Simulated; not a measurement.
## CaClF: pressure and gap against volume

A database entry relaxed whole under r2SCAN (P4/nmm):

```
Ca Cl F
1.0
     3.86876    0.00000    0.00000
     0.00000    3.86876    0.00000
     0.00000    0.00000    6.86904
Ca Cl F
2 2 2
Cartesian
  1.9344 0.0000 1.3281
  0.0000 1.9344 5.5410
  1.9344 0.0000 4.4407
  0.0000 1.9344 2.4283
  0.0000 0.0000 0.0000
  1.9344 1.9344 0.0000
```

The cell was scaled uniformly, its shape held, and the atoms relaxed at each volume with plane-wave PAW DFT (r2SCAN, 500 eV, 8×8×4 Γ-centred mesh, fermi-dirac occupations of width 0.020 eV; no spin, no spin-orbit coupling). One row is withheld.

| volume (Å³/atom) | energy over the lowest (meV/atom) | pressure (GPa) | gap over mesh and path (eV) |
| --- | --- | --- | --- |
| 16.107 | 12.7 | 4.24 | 6.218 |
| 16.450 | ? | ? | ? |
| 16.792 | 1.3 | 1.23 | 6.266 |
| 17.135 | 0.0 | -0.02 | 6.281 |
| 17.478 | 1.2 | -1.12 | 6.291 |
| 17.821 | 4.7 | -2.08 | 6.304 |
| 18.163 | 10.1 | -2.92 | 6.309 |

Q: Fit the pressures of the other rows to the third-order Birch-Murnaghan form.

A: With f = [(V₀/V)^(2/3) − 1]/2 and P = 3B₀f(1 + 2f)^(5/2)[1 + 3(B₀′ − 4)f/2], least squares gives V₀ = 17.13 Å³ an atom, B₀ = 58.5 GPa and B₀′ = 5.4; the rows miss the fit by less than 0.01 GPa. The slope of the energies differs from these pressures by less than 0.05 GPa.

Q: How does the gap move with volume?

A: A parabola in ln(V/V₀) through the other rows has the slope dE_g/d ln V = +0.7 eV at V₀, so by B₀ the gap moves by -13 meV a GPa at this fixed shape: it narrows under pressure.

Q: What does the withheld row hold?

A: The fit gives 2.64 GPa at 16.450 Å³; the run gave 2.65 GPa and 5.4 meV an atom. Its gap is 6.247 eV, against 6.243 eV from the parabola.

Caveats: the shape of the cell was held, so B₀ is an upper bound where the axes differ in stiffness; 0 K, fixed nuclei; the symmetry was kept, and this need not be the phase that is stable at 0 K; one mesh for all volumes; r2SCAN gaps lie as a rule under measured ones; the slope of the gap can be off by tens of per cent, more where shallow d levels or spin-orbit coupling act on the edges; pressure is positive in compression.

Time and hardware: 8 timed runs behind this (inputs of 6 atoms) took 9.4 to 19 s of wall time each (median 14 s), on 2 threads of AMD EPYC 9R45 (Zen 5). Launch command: `dft run input.yaml --threads 2 --pin off --max-ram 5632MiB --backend cpu --events-out ev --progress --plain --runs-dir out`. The hosts were shared with other jobs. The program was a development build.
